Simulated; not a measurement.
The system is CrN.

```
Cr N
1.0
     0.00000    2.19986    2.19986
     2.19986    0.00000    2.19986
     2.19986    2.19986    0.00000
Cr N
1 1
Direct
  0.75000 0.75000 0.75000
  0.00000 0.00000 0.00000
```

The cell comes from a database or a generator and needn't be the stable form of this composition.

```yaml
Program: an electronic-structure code
Task: single point
Functional: PBEsol
Potentials_or_basis: built-in PAW
Cutoff: "420 eV (not typed: the program's choice for these potentials)"
k_mesh: 10 × 10 × 10
Occupations: fermi-dirac, width 0.05 eV
Spin: collinear spin, ferromagnetic start
Starting_moments: "[3.0, 0.0] μB"
```

On this cell: pressure -9.6 GPa; largest force zero by symmetry; net moment 1.87 μB per cell; site moments Cr +1.57; N -0.09 μB; band gap on the k mesh none (metal or under the smearing width).

The same run follows on a disturbed copy (atoms moved at random, drawn with an rms of 0.05 Å):

```xyz
2
Lattice="0.0000 2.1999 2.1999 2.1999 0.0000 2.1999 2.1999 2.1999 0.0000" Properties=species:S:1:pos:R:3 pbc="T T T"
Cr    3.3132    3.2936    3.3557
N    -0.0045    0.0304   -0.0088
```

Problem. What changes?

Solution. The energy (extrapolated to zero smearing) moves by +15.9 meV/atom; pressure -9.2 GPa; largest force 0.832 eV/Å; net moment 1.84 μB per cell; site moments Cr +1.51; N -0.09 μB; band gap on the k mesh none (metal or under the smearing width).

Forces on the atoms (eV/Å):
```
Cr  -0.123  0.395 -0.722
N    0.123 -0.395  0.722
```

Stress tensor (GPa, compression positive):
```
-8.98  4.28 -2.25
 4.28 -9.16  0.68
-2.25  0.68 -9.50
```

Caveats: a cell with one magnetic atom can't hold antiferromagnetic order, which such compounds often take; the PAW data sets come from PBE, with cores solved anew for the run's functional, which leaves a small shift of forces and pressure.

Of two timed runs behind this (PBEsol single point; inputs of 2 atoms), the shorter took 4 s of wall time and the longer 27 s, on one thread of Intel Xeon at 2.3 GHz. Launch command: `dft run input.yaml --threads 1 --pin off --max-ram 3584MiB --backend cpu --events-out ev --progress --plain --runs-dir out`. The hosts were shared, so the times are rough. The program was a development build.
